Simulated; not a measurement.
Crystal: LaGe3Ir.

```
CELL_PARAMETERS angstrom
-2.22362 2.22362 5.05176
2.22362 -2.22362 5.05176
2.22362 2.22362 -5.05176
ATOMIC_POSITIONS crystal
Ir 0.23877 0.23877 0.00000
La 0.57853 0.57853 0.00000
Ge 0.00049 0.00049 0.00000
Ge 0.84263 0.34263 0.50000
Ge 0.34263 0.84263 0.50000
```

The cell is a database's computed one.

| Property | Result |
| --- | --- |
| Program | unnamed code |
| Task | relaxation of cell and atoms |
| Functional | PBEsol |
| Dispersion | D3(BJ)-ATM |
| Potentials or basis | built-in PAW |
| Cutoff | 420 eV (not typed: the program's choice for these potentials) |
| k mesh | 8 × 8 × 8 |
| Occupations | fermi-dirac, width 0.05 eV |
| Spin | no spin polarisation |

At the start: volume 19.98 Å³/atom.

Problem. How do energy, volume and symmetry change on relaxing?

Solution. It ends after 5 steps and the volume is 19.01 Å³/atom (-4.8 %); space group I4mm (No. 107, to 0.05 Å).

Step by step:
| step | energy change (eV) | largest force (eV/Å) | volume (Å³) |
| --- | --- | --- | --- |
| 1 | 0.0000 | 0.0490 | 99.91 |
| 2 | -0.0539 | 0.1027 | 92.24 |
| 3 | -0.0886 | 0.0238 | 95.32 |
| 4 | -0.0890 | 0.0083 | 95.07 |
| 5 | -0.0879 | 0.0086 | 95.07 |

Final structure:
```cif
data_structure
_symmetry_space_group_name_H-M 'P 1'
_symmetry_Int_Tables_number 1
_cell_length_a 5.8600
_cell_length_b 5.8600
_cell_length_c 5.8600
_cell_angle_alpha 136.218
_cell_angle_beta 136.218
_cell_angle_gamma 63.643
_cell_volume 95.07
loop_
_atom_site_label
_atom_site_type_symbol
_atom_site_fract_x
_atom_site_fract_y
_atom_site_fract_z
_atom_site_occupancy
Ir1 Ir 0.23713 0.23713 0.00000 1
La1 La 0.57995 0.57995 0.00000 1
Ge1 Ge 0.99857 0.99857 0.00000 1
Ge2 Ge 0.84369 0.34369 0.50000 1
Ge3 Ge 0.34369 0.84369 0.50000 1
```

Caveat: the plane-wave basis is chosen anew once the cell has moved, so the energies of steps on either side of that aren't comparable; pairwise dispersion overbinds metals, which lowers pressure and volume; the PAW data sets come from PBE, with cores solved anew for the run's functional, which leaves a small shift of forces and pressure.

Timing: a run of the calculation behind this (5 atoms in its input) took 2.1 min (wall time) on one thread of Intel Xeon at 2.3 GHz, with a peak memory of 0.57 GiB. The command was `dft run input.yaml --threads 1 --pin off --max-ram 3584MiB --backend cpu --events-out ev --progress --plain --runs-dir out`. The host was shared, and the program was a development build.
